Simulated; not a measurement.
TiSeS:

```
Se Ti S
1.0
     3.48827    0.00000    0.00000
    -1.74413    3.02093    0.00000
     0.00000    0.00000    6.18189
Se Ti S
1 1 1
Direct
  0.66667 0.33333 0.24321
  0.33333 0.66667 0.98598
  0.00000 0.00000 0.77081
```

The cell comes from a database or a generator and needn't be the stable form of this composition.

| Quantity | Value |
| --- | --- |
| Program | unnamed code |
| Task | relaxation of cell and atoms |
| Functional | PBEsol |
| Dispersion | D3(BJ)-ATM |
| Potentials or basis | built-in PAW |
| Cutoff | 420 eV (not typed: the program's choice for these potentials) |
| k mesh | 9 × 9 × 5 |
| Occupations | fermi-dirac, width 0.05 eV |
| Spin | no spin polarisation |

At the start: volume 21.71 Å³/atom.

Question: How do energy, volume and symmetry change on relaxing?

Answer: It ends after 8 steps and the volume is 18.13 Å³/atom (-16.5 %); space group P3m1 (No. 156, to 0.05 Å).

The path:
```tsv
step	energy change (eV)	largest force (eV/Å)	volume (Å³)
1	0.0000	0.1565	65.14
2	-0.1484	0.1894	56.44
3	-0.1851	0.0553	53.81
4	-0.1906	0.0293	54.33
5	-0.1913	0.0159	54.58
6	-0.1913	0.0479	54.42
7	-0.1914	0.0048	54.40
8	-0.1905	0.0048	54.40
```

Final structure:
```yaml
crystal:
  lattice:
    - [3.36123, 0.00000, 0.00000]
    - [-1.68062, 2.91091, 0.00000]
    - [0.00000, 0.00000, 5.56027]
  atoms:
    - { symbol: Se, position: [0.66667, 0.33333, 0.27562] }
    - { symbol: Ti, position: [0.33333, 0.66667, 0.98602] }
    - { symbol: S, position: [0.00000, 0.00000, 0.73836] }
```

Caveat: the volume moved by over 15 %; the plane-wave basis is chosen anew once the cell has moved, so the energies of steps on either side of that aren't comparable; the PAW data sets come from PBE, with cores solved anew for the run's functional, which leaves a small shift of forces and pressure.

Time and hardware: the run behind this (3 atoms in its input) took 64 s of wall time on 2 threads of Intel Xeon at 2.5 GHz (Skylake/Cascade Lake), with a peak memory of 0.47 GiB. Launch command: `dft run input.yaml --threads 2 --pin off --max-ram 5632MiB --backend cpu --events-out ev --progress --plain --runs-dir out`. The host was shared with other jobs. The program was a development build.
